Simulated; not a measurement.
# A run on InGa3N4 that went wrong

Someone meant to compute InGa3N4 with PBE, plane waves and PAW and wrote this input.

```yaml
crystal:
  lattice:
    - [6.2466928804, 0.0, 0.0]
    - [-3.1233464402, 5.4097947241, 0.0]
    - [0.0, 0.0, 20.4566033671]
  atoms:
    - { symbol: In, position: [0.0, 0.0, 0.998534] }
    - { symbol: Ga, position: [0.6666666667, 0.3333333333, 0.259491] }
    - { symbol: Ga, position: [0.6666666667, 0.3333333333, 0.738009] }
    - { symbol: Ga, position: [0.0, 0.0, 0.498224] }
    - { symbol: "N", position: [0.6666666667, 0.3333333333, 0.079963] }
    - { symbol: "N", position: [0.6666666667, 0.3333333333, 0.555965] }
    - { symbol: "N", position: [0.0, 0.0, 0.316436] }
    - { symbol: "N", position: [0.0, 0.0, 0.795179] }
basis:
  ecutwfc: 420
kpoints:
  mp_grid: { grid: [6, 6, 1] }
hamiltonian:
  xc: pbe
scf:
  occupations: { method: gaussian, width: 0.1 }
  max_iter: 87
output:
  forces: true
  stress: true
  eigenvalues: true
```

Command:

```bash
dft run input.yaml --threads 2 --pin off --max-ram 5120MiB --backend cpu --events-out ev --progress --plain --runs-dir out
```

The program printed (HF is the Harris–Foulkes energy, dr2 the density residual in eV):

```text
Pseudopotential: In, paw, valence charge 13, recommended cutoff 420 eV (normal)
Pseudopotential: Ga, paw, valence charge 13, recommended cutoff 420 eV (normal)
Pseudopotential: N, paw, valence charge 5, recommended cutoff 420 eV (normal)
Crystal: 8 atoms, lattice volume = 691.297 Å³
Basis set: ecut = 420 eV, 13533 PW (Γ), exchange–correlation on 90×90×288 points (8 copies of the dense FFT grid, shifted against one another)
Bands: 44, of which v1, the nominal top of the filled ones, is band 36 counted from 1 (35 counted from 0)
Symmetry: 6 space group operations
Space group: P3m1 (ITA 156), of the structure as read, at distance tolerance 8.8e-5 Å
k-points: 7 of 36 (time reversal used)
Initial density: superposition of atomic densities, corrected by the library's trained network
SCF iter   1: HF=-18453.085873 eV  Δρ=6.89e-2  dr2=1.71e2
SCF iter   2: HF=-18579.195584 eV  Δρ=1.45e-1  dr2=9.71e2  recentre
SCF iter   3: HF=-18459.116215 eV  Δρ=9.13e-2  dr2=1.93e2
SCF iter   4: HF=-18461.822652 eV  Δρ=8.92e-2  dr2=2.65e2
   ...
SCF iter  40: HF=-18451.453881 eV  Δρ=7.60e-6  dr2=8.24e-7
SCF iter  41: HF=-18451.453881 eV  Δρ=6.67e-6  dr2=3.83e-7
SCF iter  42: F=-18451.453881 eV  HF=-18451.453881 eV  Δρ=3.08e-6  dr2=9.66e-8
SCF 1 converged in 42 iterations: F = -18451.453881 eV  dr2 = 9.66e-8
SCF converged after 42 iterations
Free energy (F): -18451.453881 eV
E sigma→0 (E₀):  -18451.293975 eV
Entropy (-TS):   -0.319812 eV (-39.977 meV/atom)
Fermi energy:    -2.285693 eV
--- Forces (eV/Å), atoms counted from 1 ---
  atom   1  In    -0.00000000     0.00000000     0.25326735
  atom   2  Ga     0.00000000    -0.00000000    -0.11813299
  atom   3  Ga     0.00000000    -0.00000000    -0.09498051
  atom   4  Ga    -0.00000000     0.00000000    -0.07466018
  atom   5  N      0.00000000    -0.00000000    -0.06047780
  atom   6  N      0.00000000    -0.00000000     0.07349706
  atom   7  N     -0.00000000     0.00000000     0.09140596
  atom   8  N     -0.00000000     0.00000000    -0.06991050
--- Stress (GPa, compression-positive) ---
       -2.084500      -0.000000       0.000000
       -0.000000      -2.084500      -0.000000
        0.000000      -0.000000      -2.218067
  P = ⅓ Tr σ = -2.1290 GPa (-21.290 kbar)
```

**Question.** What is the cause?
A. One k-point for a metal
B. Fixed occupations on a metal
C. A smearing that washes the moments out
D. An unconverged density accepted at the iteration limit
E. Lattice vectors in bohr read as angstrom

**Answer.** E. Every length is 1.89 times too long, so the atoms are nearly free. The cure is the vectors in angstrom.

The change to the input (which also takes the mesh and smearing and iteration limit of the reference run):

```diff
 crystal:
   lattice:
-    - [6.2466928804, 0.0, 0.0]
-    - [-3.1233464402, 5.4097947241, 0.0]
-    - [0.0, 0.0, 20.4566033671]
+    - [3.3056061984, 0.0, 0.0]
+    - [-1.6528030992, 2.8627389427, 0.0]
+    - [0.0, 0.0, 10.825164]
 kpoints:
-  mp_grid: { grid: [6, 6, 1] }
+  mp_grid: { grid: [12, 12, 4] }
 scf:
-  occupations: { method: gaussian, width: 0.1 }
-  max_iter: 87
+  occupations: { method: gaussian, width: 0.02 }
```

Result of the mended run: a pressure of -0.12 GPa, a largest force of 0.061 eV/Å, a gap on the mesh of 0.59 eV. The faulty run's energy lay 4.20 eV per atom higher.

Time of the mended run: 31 s on 2 threads of Intel(R) Xeon(R) Processor @ 2.50GHz (Skylake/Cascade Lake), on a shared host, peak memory 0.55 GiB.